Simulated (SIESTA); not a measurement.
Write the native input for SIESTA 5.4.2 that does the following.

```yaml
Task: band structure
Functional: PBEsol
Potentials_or_basis: PseudoDojo 0.4 standard (PBEsol files)
Basis: DZP (energy shift 0.003 Ry; two zetas on semicore shells)
Grid_cutoff: 800 Ry
Energy_shift: 0.003 Ry
k_mesh: 8 × 8 × 4
Occupations: fermi-dirac, width 0.05 eV
Spin: no spin polarisation
```

Crystal: TiMo.

```xyz
2
Lattice="1.5936 -2.3604 0.0000 1.5936 2.3604 0.0000 0.0000 0.0000 4.2507" Properties=species:S:1:pos:R:3 pbc="T T T"
Mo    0.0000    0.0000    0.0000
Ti    1.5936    0.0000    2.1254
```

The cell comes from a database or a generator and needn't be the stable form of this composition.

These files were run (other wordings do the same):

TiMo.fdf

```
SystemName                      TiMo
SystemLabel                     TiMo
NumberOfSpecies                 2
NumberOfAtoms                   2
%block ChemicalSpeciesLabel
  1  42 Mo
  2  22 Ti
%endblock ChemicalSpeciesLabel

LatticeConstant                 1.0 Ang
%block LatticeVectors
     1.5935720000    -2.3604228448     0.0000000000
     1.5935720000     2.3604228448     0.0000000000
     0.0000000000     0.0000000000     4.2507215034
%endblock LatticeVectors
AtomicCoordinatesFormat         Fractional
%block AtomicCoordinatesAndAtomicSpecies
     0.0000000000     0.0000000000     0.0000000000  1  Mo
     0.5000000000     0.5000000000     0.5000000000  2  Ti
%endblock AtomicCoordinatesAndAtomicSpecies

%block kgrid.MonkhorstPack
    8   0   0  0.0
    0   8   0  0.0
    0   0   4  0.0
%endblock kgrid.MonkhorstPack
XC.Functional                   GGA
XC.Authors                      PBEsol
PAO.BasisSize                   DZP
PAO.EnergyShift                 0.003 Ry
Mesh.Cutoff                     800 Ry
OccupationFunction              FD
ElectronicTemperature           0.05 eV
MaxSCFIterations                120
SCF.MustConverge                false
SCF.Mixer.Method                Pulay
SCF.Mixer.Weight                0.25
SCF.Mixer.History               8
SCF.DM.Tolerance                5.0e-05
SCF.H.Tolerance                 1.0e-03 eV
WriteForces                     true
Charge.Mulliken                 end
BandLinesScale                  ReciprocalLatticeVectors
%block BandLines
    1    0.000000   0.000000   0.000000  \Gamma
   10    0.363947   0.363947   0.000000  X
    6    0.000000   0.500000   0.000000  S
    5    0.000000   0.500000   0.500000  R
    6    0.363947   0.363947   0.500000  A
   10    0.000000   0.000000   0.500000  Z
    5    0.000000   0.000000   0.000000  \Gamma
   10   -0.500000   0.500000   0.000000  Y
    4   -0.363947   0.636053   0.000000  X1
    5   -0.363947   0.636053   0.500000  A1
    4   -0.500000   0.500000   0.500000  T
    5   -0.500000   0.500000   0.000000  Y
    1    0.000000   0.000000   0.500000  Z
   10   -0.500000   0.500000   0.500000  T
%endblock BandLines
%block PAO.Basis
  Mo 5
  n=4 0 2
    3.234 0.000
  n=5 0 2
    8.897 0.000
  n=4 1 2
    3.729 0.000
  n=5 1 1
    8.897
  n=4 2 2
    6.735 0.000
  Ti 5
  n=3 0 2
    3.151 0.000
  n=4 0 2
    8.703 0.000
  n=3 1 2
    3.568 0.000
  n=4 1 1
    8.703
  n=3 2 2
    6.267 0.000
%endblock PAO.Basis
```

Potentials or basis: PseudoDojo 0.4 standard (PBEsol files), DZP (energy shift 0.003 Ry; two zetas on semicore shells).

Run with:

```sh
$ siesta < TiMo.fdf > TiMo.out 2>&1
```

Results of the run:

```
Pressure               : -5.4 GPa
Band gap on the k mesh : none (metal or under the smearing width)
```

Caveat: the k mesh is coarse (spacing up to 0.37 Å⁻¹), so the values aren't converged; the basis of atomic orbitals isn't converged, which shifts pressures, moduli and gaps.

It took 100 s on 1 thread of Arm Neoverse V2, with other jobs on the host, peak memory 0.37 GiB.
